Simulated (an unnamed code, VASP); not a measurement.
Sr3SnO in VASP and in the unnamed code

```xyz
5
Lattice="5.1200 0.0000 0.0000 0.0000 5.1200 0.0000 0.0000 0.0000 5.1200" Properties=species:S:1:pos:R:3 pbc="T T T"
Sn    0.0000    0.0000    0.0000
Sr    2.5600    2.5600    0.0000
Sr    2.5600    0.0000    2.5600
Sr    0.0000    2.5600    2.5600
O     2.5600    2.5600    2.5600
```

Alike in both runs: task band structure; functional PBE; k mesh 5 × 5 × 5; occupations fermi-dirac, width 0.05 eV; no spin polarisation.

```csv
,VASP,unnamed code
version,VASP 6.6.1,unnamed code
potentials or method,"VASP PAW PBE potentials, release 64 (Sn_d, Sr_sv, O_s)",unnamed-code PAW
plane-wave cutoff (eV),400,420
valence electrons in the cell,50,50
```

```csv
,VASP,unnamed code,unnamed code less VASP
gap on the k mesh at the Fermi level (eV),none,none,-
pressure (GPa),1.6,1.4,-0.15
```

A gap of «none» marks a metal or a gap that the smearing closes. With one functional, cell and mesh, what is left measures potentials, basis and numerics.

Caveats: spin-orbit coupling is left out, which moves the levels of the heavy elements.

Cost of the runs:

- unnamed code: 12 s of wall time on 2 threads of an Intel Xeon at 2.5 GHz (Skylake/Cascade Lake), started by `dft run input.yaml --threads 2 --pin off --max-ram 5632MiB --backend cpu --events-out ev --progress --plain --runs-dir out`.

Each run was timed once on a host shared with other jobs, which can slow it. A time includes anything else that the run computed. The unnamed code was a development build. These times show the scale of the cost.
